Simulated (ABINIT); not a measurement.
# AlPt (Pm-3m) in ABINIT: notebook, part 2 of 2

ABINIT 10.8.3 (patched build).

### Step 4. Single point, BLYP

Input file run.abi:

```
# Pseudopotentials
pp_dirpath "./"
pseudos "Pt.GGA_PBE-JTH.xml, Al.GGA_PBE-JTH.xml"

# Structure
acell 3*1.0 Angstrom
rprim
     3.0915460000     0.0000000000     0.0000000000
     0.0000000000     3.0915460000     0.0000000000
     0.0000000000     0.0000000000     3.0915460000
ntypat 2
znucl 78 13
natom 2
typat 1 2
xred
     0.5000000000     0.5000000000     0.5000000000
     0.0000000000     0.0000000000     0.0000000000

# Plane-wave basis
ecut 517.016339 eV
pawecutdg 38.0
pawxcdev 0

# k points
kptopt 1
ngkpt 9 9 9
nshiftk 1
shiftk 0.0 0.0 0.0

# Exchange and correlation
ixc -106131

# Bands and occupations
nband 11
occopt 3
tsmear 0.00183747

# SCF cycle
nstep 100
tolvrs 1.0e-9

# Output
iomode 3
prtwf 0
prteig 0
prtebands 0
prtden 1
prtvha 1
prtvclmb 1
prtpot 1
```

Potentials or basis: JTH PAW PBE v2.0.

Launch:

```bash
$ abinit run.abi > log 2>&1
```

run.abo:

```text
.Version 10.8.3 of ABINIT
 Symmetries : space group Pm -3 m (#221); Bravais cP (primitive cubic)
================================================================================
 Values of the parameters that define the memory need of the present run
     intxc =       0    ionmov =       0      iscf =      17    lmnmax =      18
     lnmax =       6     mgfft =      24  mpssoang =       3    mqgrid =    3001
     natom =       2  nloc_mem =       2    nspden =       1   nspinor =       1
    nsppol =       1      nsym =      48    n1xccc =       1    ntypat =       2
    occopt =       3   xclevel =       2
       mpw =         808          nfft =       13824          nkpt =          35
 PAW method is used; the additional fine FFT grid is defined by:
   mgfftf=        36    nfftf =     46656
================================================================================
================================================================================

--------------------------------------------------------------------------------
------------- Echo of variables that govern the present computation ------------
--------------------------------------------------------------------------------
 -outvars: echo values of preprocessed input variables --------
            acell      1.8897261259E+00  1.8897261259E+00  1.8897261259E+00 Bohr
              amu      1.95080000E+02  2.69815390E+01
             ecut      1.90000000E+01 Hartree
              ixc     -106131
         kptrlatt        9    0    0      0    9    0      0    0    9
          kptrlen      5.25795772E+01
            natom           2
            nband          11
            ngfft          24      24      24
          ngfftdg          36      36      36
             nkpt          35
            nstep         100
             nsym          48
           ntypat           2
           occopt           3
        pawecutdg      3.80000000E+01 Hartree
         pawxcdev           0
        prtebands           0
           prteig           0
           prtpot           1
         prtvclmb           1
           prtvha           1
            prtwf           0
            rprim      3.0915460000E+00  0.0000000000E+00  0.0000000000E+00
                       0.0000000000E+00  3.0915460000E+00  0.0000000000E+00
                       0.0000000000E+00  0.0000000000E+00  3.0915460000E+00
          spgroup         221
           tolvrs      1.00000000E-09
           tsmear      1.83747000E-03 Hartree
            typat      1  2
           useylm           1
           xangst      1.5457730000E+00  1.5457730000E+00  1.5457730000E+00
                       0.0000000000E+00  0.0000000000E+00  0.0000000000E+00
            xcart      2.9210876228E+00  2.9210876228E+00  2.9210876228E+00
                       0.0000000000E+00  0.0000000000E+00  0.0000000000E+00
             xred      5.0000000000E-01  5.0000000000E-01  5.0000000000E-01
                       0.0000000000E+00  0.0000000000E+00  0.0000000000E+00
            znucl       78.00000   13.00000

================================================================================

 chkinp: Checking input parameters for consistency.

================================================================================
== DATASET  1 ==================================================================

--- !DatasetInfo
iteration_state: {dtset: 1, }
dimensions: {natom: 2, nkpt: 35, mband: 11, nsppol: 1, nspinor: 1, nspden: 1, mpw: 808, }
cutoff_energies: {ecut:  19.0, pawecutdg:  38.0, }
electrons: {nelect:   1.30000000E+01, charge:   0.00000000E+00, occopt:   3.00000000E+00, tsmear:   1.83747000E-03, }
meta: {optdriver: 0, ionmov: 0, optcell: 0, iscf: 17, paral_kgb: 0, }
...

 Real(R)+Recip(G) space primitive vectors, cartesian coordinates (Bohr,Bohr^-1):
 R(1)=  5.8421752  0.0000000  0.0000000  G(1)=  0.1711691  0.0000000  0.0000000
 R(2)=  0.0000000  5.8421752  0.0000000  G(2)=  0.0000000  0.1711691  0.0000000
 R(3)=  0.0000000  0.0000000  5.8421752  G(3)=  0.0000000  0.0000000  0.1711691
[... 95 lines left out ...]
- [ -0.00000000E+00,  -0.00000000E+00,  -0.00000000E+00, ]
- [ -0.00000000E+00,  -0.00000000E+00,  -0.00000000E+00, ]
force_length_stats: {min:   0.00000000E+00, max:   0.00000000E+00, mean:   0.00000000E+00, }
...

 Integrated electronic density in atomic spheres:
 ------------------------------------------------
 Atom  Sphere_radius  Integrated_density
    1        2.51622          8.74772518
    2        1.90363          0.73502426

================================================================================

 ----iterations are completed or convergence reached----

 Mean square residual over all n,k,spin=   28.342E-08; max=  40.301E-06
 reduced coordinates (array xred) for    2 atoms
       0.500000000000      0.500000000000      0.500000000000
       0.000000000000      0.000000000000      0.000000000000
 rms dE/dt=  0.0000E+00; max dE/dt=  0.0000E+00; dE/dt below (all hartree)
    1       0.000000000000      0.000000000000      0.000000000000
    2       0.000000000000      0.000000000000      0.000000000000

 cartesian coordinates (angstrom) at end:
    1      1.54577300000000     1.54577300000000     1.54577300000000
    2      0.00000000000000     0.00000000000000     0.00000000000000

 cartesian forces (hartree/bohr) at end:
    1     -0.00000000000000    -0.00000000000000    -0.00000000000000
    2     -0.00000000000000    -0.00000000000000    -0.00000000000000
 frms,max,avg= 0.0000000E+00 0.0000000E+00   0.000E+00  0.000E+00  0.000E+00 h/b

 cartesian forces (eV/Angstrom) at end:
    1     -0.00000000000000    -0.00000000000000    -0.00000000000000
    2     -0.00000000000000    -0.00000000000000    -0.00000000000000
 frms,max,avg= 0.0000000E+00 0.0000000E+00   0.000E+00  0.000E+00  0.000E+00 e/A
 length scales=  1.889726125908  1.889726125908  1.889726125908 bohr
              =  1.000000000000  1.000000000000  1.000000000000 angstroms
 Fermi (or HOMO) energy (hartree) =   0.39258   Average Vxc (hartree)=  -0.39352
 Eigenvalues (hartree) for nkpt=  35  k points:
 kpt#   1, nband= 11, wtk=  0.00137, kpt=  0.0000  0.0000  0.0000 (reduced coord)
  -0.02776    0.19088    0.19088    0.29588    0.29588    0.29588    0.53704    0.53704
   0.53704    0.73670    0.73797
      occupation numbers for kpt#   1
   2.00000    2.00000    2.00000    2.00000    2.00000    2.00000    0.00000    0.00000
   0.00000    0.00000    0.00000
 prteigrs : prtvol=0 or 1, do not print more k-points.

--- !EnergyTerms
iteration_state     : {dtset: 1, }
comment             : Components of total free energy in Hartree
kinetic             :  8.57941388395141E+00
hartree             :  4.23094684808018E+00
xc                  : -3.78761297006460E+00
Ewald energy        : -3.05863457050046E+01
psp_core            :  1.84116601904598E+00
local_psp           : -1.28789028275697E+01
PAW spherical_terms :  3.53646388313881E+00
internal            : -2.90648708684226E+01
'-kT*entropy'       : -2.59346856588830E-04
total_energy        : -2.90651302152792E+01
total_energy_eV     : -7.90902484577695E+02
...

--- !EnergyTermsDC
iteration_state     : {dtset: 1, }
comment             : '"Double-counting" decomposition of free energy'
band_energy         :  2.98270349648589E+00
Ewald energy        : -3.05863457050046E+01
psp_core            :  1.84116601904598E+00
xc_dc               : -3.75776301304563E+00
PAW spherical_terms :  4.55364822911146E-01
internal            : -2.90648743796073E+01
'-kT*entropy'       : -2.59346856588830E-04
total_energy_dc     : -2.90651337264638E+01
total_energy_dc_eV  : -7.90902580121897E+02
...

--- !EnergyTermsWithPAWCore
iteration_state     : {dtset: 1, }
comment             : 'Components of total free energy, including PAW core contributions'
Total energy        : -1.86576774384623E+04
Total energy DC     : -1.86576774419735E+04
Total energy (eV)   : -5.07701267230924E+05
Total energy DC (eV): -5.07701267326468E+05
...

 Cartesian components of stress tensor (hartree/bohr^3)
  sigma(1 1)= -2.32656436E-04  sigma(3 2)=  0.00000000E+00
  sigma(2 2)= -2.32656436E-04  sigma(3 1)=  0.00000000E+00
  sigma(3 3)= -2.32656436E-04  sigma(2 1)=  0.00000000E+00

-Cartesian components of stress tensor (GPa)         [Pressure=  6.8450E+00 GPa]
- sigma(1 1)= -6.84498866E+00  sigma(3 2)=  0.00000000E+00
- sigma(2 2)= -6.84498866E+00  sigma(3 1)=  0.00000000E+00
- sigma(3 3)= -6.84498866E+00  sigma(2 1)=  0.00000000E+00

== END DATASET(S) ==============================================================
================================================================================

 -outvars: echo values of variables after computation  --------
            acell      1.8897261259E+00  1.8897261259E+00  1.8897261259E+00 Bohr
           etotal     -2.9065133726E+01
            fcart     -0.0000000000E+00 -0.0000000000E+00 -0.0000000000E+00
                      -0.0000000000E+00 -0.0000000000E+00 -0.0000000000E+00
            rprim      3.0915460000E+00  0.0000000000E+00  0.0000000000E+00
                       0.0000000000E+00  3.0915460000E+00  0.0000000000E+00
                       0.0000000000E+00  0.0000000000E+00  3.0915460000E+00
           strten     -2.3265643575E-04 -2.3265643575E-04 -2.3265643575E-04
                       0.0000000000E+00  0.0000000000E+00  0.0000000000E+00
           xangst      1.5457730000E+00  1.5457730000E+00  1.5457730000E+00
                       0.0000000000E+00  0.0000000000E+00  0.0000000000E+00
             xred      5.0000000000E-01  5.0000000000E-01  5.0000000000E-01
                       0.0000000000E+00  0.0000000000E+00  0.0000000000E+00
 Calculation completed.
```

Results:

```yaml
Free_energy: -790.9026 eV
Pressure: 6.8 GPa
Band_gap_on_the_k_mesh: none (metal or under the smearing width)
Valence_electrons_inside_the_program's_atomic_spheres: Pt 8.75; Al 0.73
```

Caveat: the PAW data sets were made with another functional, which shifts forces and pressure a little. The run has no spin-orbit coupling, so splittings on Pt are missing.

### Step 5. Single point, AM05

run.abi: that of step 4 with these lines changed.

```diff
@@ -30,3 +30,3 @@
 # Exchange and correlation
-ixc -106131
+ixc -120135
```

Potentials or basis: JTH PAW PBE v2.0.

Launch:

```bash
$ abinit run.abi > log 2>&1
```

run.abo:

```text
.Version 10.8.3 of ABINIT
 Symmetries : space group Pm -3 m (#221); Bravais cP (primitive cubic)
================================================================================
 Values of the parameters that define the memory need of the present run
     intxc =       0    ionmov =       0      iscf =      17    lmnmax =      18
     lnmax =       6     mgfft =      24  mpssoang =       3    mqgrid =    3001
     natom =       2  nloc_mem =       2    nspden =       1   nspinor =       1
    nsppol =       1      nsym =      48    n1xccc =       1    ntypat =       2
    occopt =       3   xclevel =       2
       mpw =         808          nfft =       13824          nkpt =          35
 PAW method is used; the additional fine FFT grid is defined by:
   mgfftf=        36    nfftf =     46656
================================================================================
================================================================================

--------------------------------------------------------------------------------
[... 250 lines left out ...]
- sigma(2 2)=  6.52649111E+00  sigma(3 1)=  0.00000000E+00
- sigma(3 3)=  6.52649111E+00  sigma(2 1)=  0.00000000E+00

== END DATASET(S) ==============================================================
================================================================================

 -outvars: echo values of variables after computation  --------
            acell      1.8897261259E+00  1.8897261259E+00  1.8897261259E+00 Bohr
           etotal     -2.9229615942E+01
            fcart     -0.0000000000E+00 -0.0000000000E+00 -0.0000000000E+00
                      -0.0000000000E+00 -0.0000000000E+00 -0.0000000000E+00
            rprim      3.0915460000E+00  0.0000000000E+00  0.0000000000E+00
                       0.0000000000E+00  3.0915460000E+00  0.0000000000E+00
                       0.0000000000E+00  0.0000000000E+00  3.0915460000E+00
           strten      2.2183092384E-04  2.2183092384E-04  2.2183092384E-04
                       0.0000000000E+00  0.0000000000E+00  0.0000000000E+00
           xangst      1.5457730000E+00  1.5457730000E+00  1.5457730000E+00
                       0.0000000000E+00  0.0000000000E+00  0.0000000000E+00
             xred      5.0000000000E-01  5.0000000000E-01  5.0000000000E-01
                       0.0000000000E+00  0.0000000000E+00  0.0000000000E+00
 Calculation completed.
```

What came out:

* Free energy: -795.3784 eV
* Pressure: -6.5 GPa
* Band gap on the k mesh: none (metal or under the smearing width)
* Valence electrons inside the program's atomic spheres: Pt 8.69; Al 0.72

Caveat: the PAW data sets were made with another functional, which shifts forces and pressure a little. The run has no spin-orbit coupling, so splittings on Pt are missing.

### Step 6. Overview

```csv
level,gap on the mesh (eV),pressure (GPa)
PBEsol,none,-5.7
RPBE,none,2.2
BLYP,none,6.8
AM05,none,-6.5
```

Alike in all rows: task single point; potentials or basis JTH PAW PBE v2.0; no spin polarisation; cell as given; k mesh 9 × 9 × 9; cutoff (eV) 517; smearing fermi-dirac 0.05 eV.

Every run on the cell as given and a fine mesh finds a metal. The pressure there spans -6.5 GPa (AM05) to 6.8 GPa (BLYP); a positive pressure means that this level wants a larger cell, a negative one a smaller.

Caveats: the PAW data sets were made with another functional, which shifts forces and pressure a little.

Absolute energies hang on the potentials; compare differences alone.
